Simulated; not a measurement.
The cell is COD entry 1521559, as deposited and not checked against the literature; nothing was relaxed.

An input for GdTiSi: DFT, PBE, all-electron LAPW, scalar-relativistic.

```yaml
crystal:
  lattice:
    - [4.046, 0.0, 0.0]
    - [0.0, 4.046, 0.0]
    - [0.0, 0.0, 7.64]
  atoms:
    - { symbol: Gd, position: [0.5, 0.0, 0.651], spin: 7.0 }
    - { symbol: Gd, position: [0.0, 0.5, 0.349], spin: 7.0 }
    - { symbol: Ti, position: [0.0, 0.0, 0.0] }
    - { symbol: Ti, position: [0.5, 0.5, 0.0] }
    - { symbol: Si, position: [0.5, 0.0, 0.244] }
    - { symbol: Si, position: [0.0, 0.5, 0.756] }
magnetization:
  spin_polarized: true
kpoints:
  mp_grid: { grid: [8, 8, 4] }
  band_path:
    path:
      - [0.0, 0.0, 0.0]
      - [0.0, 0.5, 0.0]
      - [0.5, 0.5, 0.0]
      - [0.0, 0.0, 0.0]
      - [0.0, 0.0, 0.5]
      - [0.0, 0.5, 0.5]
      - [0.5, 0.5, 0.5]
      - [0.0, 0.0, 0.5]
      - [0.0, 0.5, 0.0]
    npoints: 8
scf:
  occupations: { method: fermi_dirac, width: 0.05 }
hamiltonian:
  xc: pbe
  pseudopotentials: { kind: all_electron, lapw: { basis_error: 0.001 } }
output:
  forces: true
  stress: true
  eigenvalues: true
  populations: true
  dos: { projected: true, de: 0.2, e_range: [-14, 8] }
```

Set-up and iterations as logged by the program (the results part is left out, to be predicted):

```
Gd: projections on atomic orbitals take those of the free atom 1s2 2s2 2p6 3s2 3p6 3d10 4s2 4p6 4d10 4f7 5s2 5p6 5d1 6s2, of charge +0.00 (hamiltonian.pseudopotentials.projection_atoms)
Ti: projections on atomic orbitals take those of the free atom 1s2 2s2 2p6 3s2 3p6 3d2 4s2, of charge +0.00 (hamiltonian.pseudopotentials.projection_atoms)
Si: projections on atomic orbitals take those of the free atom 1s2 2s2 2p6 3s2 3p2, of charge +0.00 (hamiltonian.pseudopotentials.projection_atoms)
LAPW: plane waves up to 7.620 Å⁻¹, error target 1.0e-3 eV per atom; small_component_spin mean_spin; Si in spheres of 1.320 Å, 12 of its electrons in bands, Dirac shells []; Ti in spheres of 1.430 Å, 12 of its electrons in bands, Dirac shells []; Gd in spheres of 1.557 Å, 34 of its electrons in bands, Dirac shells []
Engine: dft
Pseudopotentials: kind: all_electron
Pseudopotential: Gd, LAPW, valence charge 34, Koelling and Harmon's equation, gaussian nucleus
Pseudopotential: Ti, LAPW, valence charge 12, Koelling and Harmon's equation, gaussian nucleus
Pseudopotential: Si, LAPW, valence charge 12, Koelling and Harmon's equation, gaussian nucleus
Functional definition: PBE
  parameter kappa = 0.804
  parameter beta = 0.06672455060314922
  exchange = pbe_x(kappa = kappa, mu = beta*pi^2/3)
  correlation = pbe_c(beta = beta)
Crystal: 6 atoms, lattice volume = 125.068 Å³
Basis set: ecut = 221.24418688066024 eV, 935 PW (Γ), exchange–correlation at level 2
Bands: 78, of which v1, the nominal top of the filled ones, is band 58 counted from 1 (57 counted from 0)
Symmetry: 16 space group operations
Space group: P4/nmm (ITA 129), of the structure as read, at distance tolerance 5.0e-5 Å
Magnetic group: BNS 129.411 (UNI 1071), of the structure as read, at distance tolerance 5.0e-5 Å
k-points: 45 of 256
Non-local potential: Gd, projectors of the file, none
Non-local potential: Ti, projectors of the file, none
Non-local potential: Si, projectors of the file, none
Initial density: superposition of atomic densities (chi_scale 0.1, normalization cell)
Starting moments: Σ|m| = 14 μB on 2 of 6 sites
Initial wavefunctions: plane waves of lowest kinetic energy (no species holds an atomic orbital)
Functional: x = pbe(κ = 0.804, μ = 0.2195149727645171), c = pbe(β = 0.06672455060314922)
iter 1 solved again at ethr=7.30e-3 eV; its pass at ethr=1.00e-1 eV (dr2=8.47e0 eV) is discarded
SCF iter   1: F=—  HF=-675642.530082 eV  |F-HF|=—  |Δ(HF+E_count)|=         —  Δρ=1.64e-2 (↑1.36e-2 ↓1.64e-2)  dr2=8.48e0  dr2_m=4.14e-3  β_m=0.30  ethr=7.30e-3  ⟨swp⟩=2.0  Hψ=44112  notcnv=0
Mixer restart at iter 1: flushing history
SCF iter   2: F=—  HF=-675642.129783 eV  |F-HF|=—  |Δ(HF+E_count)|=   4.00e-1  Δρ=1.39e-2 (↑1.13e-2 ↓1.39e-2)  dr2=6.96e0  dr2_m=2.94e-3  β_m=0.65  ethr=7.30e-3  ⟨swp⟩=2.0  Hψ=21012  notcnv=0
SCF iter   3: F=—  HF=-675642.594425 eV  |F-HF|=—  |Δ(HF+E_count)|=   4.65e-1  Δρ=1.66e-2 (↑1.66e-2 ↓1.54e-2)  dr2=8.30e0  dr2_m=3.01e-3  β_m=0.44  ethr=6.00e-3  ⟨swp⟩=2.3  Hψ=20818  notcnv=0  recentre
SCF iter   4: F=—  HF=-675641.590518 eV  |F-HF|=—  |Δ(HF+E_count)|=    1.00e0  Δρ=5.65e-3 (↑2.89e-3 ↓5.65e-3)  dr2=8.51e-1  dr2_m=3.57e-3  β_m=0.51  ethr=6.00e-3  ⟨swp⟩=2.0  Hψ=20078  notcnv=0
iter 5 solved again at ethr=1.94e-6 eV; its pass at ethr=7.33e-4 eV (dr2=2.26e-3 eV) is discarded
SCF iter   5: F=—  HF=-675641.608240 eV  |F-HF|=—  |Δ(HF+E_count)|=   1.77e-2  Δρ=1.85e-3 (↑1.85e-3 ↓1.65e-3)  dr2=2.25e-3  dr2_m=3.05e-3  β_m=0.73  ethr=1.94e-6  ⟨swp⟩=2.4  Hψ=35545  notcnv=0
SCF iter   6: F=—  HF=-675641.627196 eV  |F-HF|=—  |Δ(HF+E_count)|=         —  Δρ=1.58e-3 (↑1.58e-3 ↓1.53e-3)  dr2=1.37e-3  dr2_m=2.64e-3  β_m=0.73  ethr=1.94e-6  ⟨swp⟩=3.0  Hψ=22390  notcnv=0
the basis was enlarged: its passes take 2.7 MiB over the memory plan, 2 of 2 planned eigensolver slots
SCF iter   7: F=—  HF=-675641.638606 eV  |F-HF|=—  |Δ(HF+E_count)|=         —  Δρ=1.69e-3 (↑1.69e-3 ↓1.21e-3)  dr2=3.17e-3  dr2_m=2.33e-3  β_m=0.73  ethr=1.18e-6  ⟨swp⟩=3.0  Hψ=22515  notcnv=0
Mixer restart at iter 7: flushing history
SCF iter   8: F=—  HF=-675641.648192 eV  |F-HF|=—  |Δ(HF+E_count)|=   9.59e-3  Δρ=1.65e-3 (↑9.94e-4 ↓1.65e-3)  dr2=8.27e-3  dr2_m=1.88e-3  β_m=0.86  ethr=1.18e-6  ⟨swp⟩=3.0  Hψ=22297  notcnv=0
SCF iter   9: F=—  HF=-675641.662540 eV  |F-HF|=—  |Δ(HF+E_count)|=         —  Δρ=2.33e-3 (↑2.33e-3 ↓1.02e-3)  dr2=2.23e-2  dr2_m=2.94e-3  β_m=0.86  ethr=1.18e-6  ⟨swp⟩=3.0  Hψ=22692  notcnv=0
Mixer restart at iter 9: flushing history
SCF iter  10: F=—  HF=-675641.686157 eV  |F-HF|=—  |Δ(HF+E_count)|=   2.36e-2  Δρ=1.87e-3 (↑7.98e-4 ↓1.87e-3)  dr2=3.60e-2  dr2_m=9.02e-4  β_m=0.60  ethr=1.18e-6  ⟨swp⟩=3.0  Hψ=24942  notcnv=0
SCF iter  11: F=—  HF=-675641.654998 eV  |F-HF|=—  |Δ(HF+E_count)|=   3.12e-2  Δρ=9.84e-4 (↑9.84e-4 ↓6.14e-4)  dr2=1.73e-3  dr2_m=7.14e-4  β_m=0.81  ethr=1.18e-6  ⟨swp⟩=3.0  Hψ=22379  notcnv=0
SCF iter  12: F=—  HF=-675641.655586 eV  |F-HF|=—  |Δ(HF+E_count)|=   5.87e-4  Δρ=1.29e-4 (↑1.29e-4 ↓8.49e-5)  dr2=8.58e-5  dr2_m=9.25e-6  β_m=0.87  ethr=1.18e-6  ⟨swp⟩=3.0  Hψ=21494  notcnv=0
SCF iter  13: F=—  HF=-675641.655625 eV  |F-HF|=—  |Δ(HF+E_count)|=   3.89e-5  Δρ=8.50e-5 (↑8.50e-5 ↓4.88e-5)  dr2=1.08e-4  dr2_m=7.20e-7  β_m=0.65  ethr=7.40e-8  ⟨swp⟩=3.0  Hψ=21326  notcnv=0
SCF iter  14: F=—  HF=-675641.655602 eV  |F-HF|=—  |Δ(HF+E_count)|=   2.27e-5  Δρ=3.51e-5 (↑3.51e-5 ↓1.85e-5)  dr2=1.33e-5  dr2_m=3.82e-7  β_m=0.66  ethr=7.40e-8  ⟨swp⟩=2.1  Hψ=20626  notcnv=0
SCF iter  15: F=—  HF=-675641.655601 eV  |F-HF|=—  |Δ(HF+E_count)|=   1.09e-6  Δρ=1.07e-5 (↑1.07e-5 ↓1.05e-5)  dr2=2.07e-7  dr2_m=1.05e-7  β_m=0.83  ethr=1.15e-8  ⟨swp⟩=3.0  Hψ=21220  notcnv=0
SCF iter  16: F=—  HF=-675642.166571 eV  |F-HF|=—  |Δ(HF+E_count)|=         —  Δρ=1.63e-2 (↑1.62e-2 ↓1.63e-2)  dr2=1.04e-3  dr2_m=3.02e-1  β_m=1.00  ethr=1.78e-10  ⟨swp⟩=3.0  Hψ=21979  notcnv=0
Mixer restart at iter 16: flushing history
SCF iter  17: F=—  HF=-675641.625539 eV  |F-HF|=—  |Δ(HF+E_count)|=   5.41e-1  Δρ=3.62e-3 (↑3.45e-3 ↓3.62e-3)  dr2=6.88e-4  dr2_m=1.42e-2  β_m=0.83  ethr=4.31e-5  ⟨swp⟩=3.0  Hψ=22281  notcnv=0
SCF iter  18: F=—  HF=-675641.609416 eV  |F-HF|=—  |Δ(HF+E_count)|=   1.61e-2  Δρ=1.07e-3 (↑1.07e-3 ↓1.05e-3)  dr2=2.05e-4  dr2_m=1.27e-3  β_m=0.91  ethr=5.93e-7  ⟨swp⟩=3.0  Hψ=21739  notcnv=0
SCF iter  19: F=—  HF=-675641.609433 eV  |F-HF|=—  |Δ(HF+E_count)|=   1.65e-5  Δρ=6.66e-4 (↑3.52e-4 ↓6.66e-4)  dr2=9.97e-4  dr2_m=2.63e-4  β_m=0.66  ethr=1.76e-7  ⟨swp⟩=3.0  Hψ=22404  notcnv=0
SCF iter  20: F=—  HF=-675641.608781 eV  |F-HF|=—  |Δ(HF+E_count)|=   6.52e-4  Δρ=4.17e-4 (↑3.57e-4 ↓4.17e-4)  dr2=1.18e-4  dr2_m=1.68e-4  β_m=0.83  ethr=1.76e-7  ⟨swp⟩=3.0  Hψ=21453  notcnv=0
SCF iter  21: F=—  HF=-675641.610200 eV  |F-HF|=—  |Δ(HF+E_count)|=         —  Δρ=7.58e-4 (↑7.58e-4 ↓7.19e-4)  dr2=2.01e-5  dr2_m=6.24e-4  ethr=1.02e-7  ⟨swp⟩=3.0  Hψ=21899  notcnv=0
Mixer restart at iter 21: flushing history
SCF iter  22: F=—  HF=-675641.655602 eV  |F-HF|=—  |Δ(HF+E_count)|=         —  Δρ=2.58e-6 (↑2.58e-6 ↓1.81e-6)  dr2=3.89e-8  dr2_m=2.27e-9  β_m=0.83  ethr=1.78e-10  ⟨swp⟩=5.5  Hψ=28258  notcnv=0  reapply=2
SCF iter  23: F=—  HF=-675641.655602 eV  |F-HF|=—  |Δ(HF+E_count)|=   3.03e-8  Δρ=1.68e-6 (↑1.14e-6 ↓1.68e-6)  dr2=2.19e-8  dr2_m=1.02e-9  β_m=0.71  ethr=3.36e-11  ⟨swp⟩=2.9  Hψ=20959  notcnv=0
SCF iter  24: F=-675641.655602 eV  HF=-675641.655602 eV  |F-HF|=7.22e-9  |Δ(HF+E_count)|=   1.44e-8  Δρ=1.31e-6 (↑1.31e-6 ↓8.53e-7)  dr2=9.36e-9  dr2_m=5.43e-10  ethr=1.88e-11  ⟨swp⟩=2.3  Hψ=20653  notcnv=0
```

Semilocal functionals without a Hubbard term describe localised f shells poorly; where the shell is localised, the real material differs.

**Question.** What pressure will this run report?

**Answer.** -0.15 GPa (positive in compression).

**Question.** What moment will the cell end with?

**Answer.** 13.89 μB.

**Question.** How large will the largest force be?

**Answer.** 0.657 eV/Å.

**Question.** Is there a band gap?

**Answer.** none: bands cross the Fermi level, a metal.

The run behind this (6 atoms in its input) needed 4.4 min (wall time) on 2 threads (processor not recorded). The program was a development build.
